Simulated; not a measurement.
Clean, relaxed (110) surface of HgTe, space group F-43m (No. 216) (top face towards +c; atoms held fixed, by place in the list: 1, 2, 3, 4):

```
CELL_PARAMETERS angstrom
4.64677 0.00000 0.00000
0.00000 6.57153 0.00000
0.00000 0.00000 23.97016
ATOMIC_POSITIONS crystal
Hg 0.50000 0.50000 0.35461
Te 0.00000 0.25000 0.35461
Hg 0.00000 0.00000 0.45154
Te 0.50000 0.75000 0.45154
Hg 0.50000 0.51465 0.55632
Te 0.00000 0.26573 0.54708
Hg 0.00000 0.94629 0.62222
Te 0.50000 0.74584 0.65474
```

The calculation used DFT r2SCAN, scalar-relativistic, plane waves, PAW. Cutoff 500 eV; k points 6×5×1 on the computed 8-atom cell (Γ-centred); Gaussian smearing, width 0.10 eV; no spin polarisation. The cell repeats along c with a dipole correction in the vacuum.

N2 is adsorbed on the top face, one adsorbate per 30.5 Å², and relaxed from 2 starting sites (fractions of a and b). The adsorption energy is E(slab + adsorbate) − E(slab) − E(free adsorbate, spin-polarised where open-shell). Heights count from the highest slab atom after relaxation. With the adsorbate the cell is lengthened along c to keep the vacuum.

```
                                                       start ends at E_ads (eV) height (Å)
                                    top (Te) at (0.50, 0.75) not bound       -0.01        4.07
hollow (Hg-Te-Hg) at (0.50, 0.21), 1.0 Å under the top layer not bound       -0.02        2.31
```

It doesn't bind at this level of theory (ends above -0.1 eV count as unbound; no dispersion correction).

Each end is the local minimum or symmetric point that its start leads to. The slab is only 7.0 Å thick, so the energies aren't converged with thickness.

Wall-clock times, where recorded: r2SCAN cell relaxation (2 atoms), 40 s; r2SCAN relaxation (4 runs, 2 to 10 atoms), 2.5 to 22 min each. They ran on 4 threads of various Arm Neoverse and Intel Xeon processors (where recorded). Launch command of the longest: `dft run input.yaml --threads 4 --pin off --max-ram 10240MiB --backend cpu --events-out ev --progress --plain --runs-dir out`. This isn't a like-for-like benchmark. Some hosts were shared with other jobs. The program was a development build.
